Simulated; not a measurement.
SrGe2Ru2: what changed settings do

All trials start from this input:

```yaml
crystal:
  lattice:
    - [-2.1608400953, 2.1608400953, 5.16712324]
    - [2.1608400953, -2.1608400953, 5.16712324]
    - [2.1608400953, 2.1608400953, -5.16712324]
  atoms:
    - { symbol: Sr, position: [0.0, 0.0, 0.0] }
    - { symbol: Ge, position: [0.64218396, 0.64218396, 0.0] }
    - { symbol: Ge, position: [0.35781604, 0.35781604, 0.0] }
    - { symbol: Ru, position: [0.75, 0.25, 0.5] }
    - { symbol: Ru, position: [0.25, 0.75, 0.5] }
basis:
  ecutwfc: 420
kpoints:
  mp_grid: { grid: [6, 6, 6] }
hamiltonian:
  xc: pbe
scf:
  occupations: { method: gaussian, width: 0.1 }
output:
  forces: true
  stress: true
  eigenvalues: true
```

Command:

```bash
dft run input.yaml --threads 1 --pin off --max-ram 1331MiB --backend cpu --events-out ev --progress --plain --runs-dir out
```

The run converges in 8 SCF iterations on 30 irreducible k-points: pressure 2.51 GPa, largest force 0.258 eV/Å, no gap.

These settings were drawn at random to show what each does; none of the numbers is a converged property of the crystal. Each trial's input is given as a difference from the reference's; energies are extrapolated to zero smearing where there is one, and pressure is positive in compression.

Trial 1:

```diff
 scf:
-  occupations: { method: gaussian, width: 0.1 }
+  occupations: { method: fermi_dirac, width: "300 K" }
```

The run converges in 7 SCF iterations on 30 irreducible k-points: energy 0.06 meV per atom above the reference, pressure 2.50 GPa, largest force 0.243 eV/Å, no gap.

Trial 2:

```diff
 kpoints:
-  mp_grid: { grid: [6, 6, 6] }
+  mp_grid: { kspacing: 0.85 }
 scf:
+  mixing: { beta: 0.052, ndim: 1 }
+  initial_density: { chi_scale: 0, normalization: atom }
+  max_iter: 82
```

The run converges in 42 SCF iterations on 6 irreducible k-points: energy 8.98 meV per atom below the reference, pressure 2.45 GPa, largest force 0.352 eV/Å, no gap.

Time and hardware: 3 timed runs behind this (PBE single point; inputs of 5 atoms) needed 12 to 26 s of wall time each, on one thread (processor not recorded). The program was a development build.
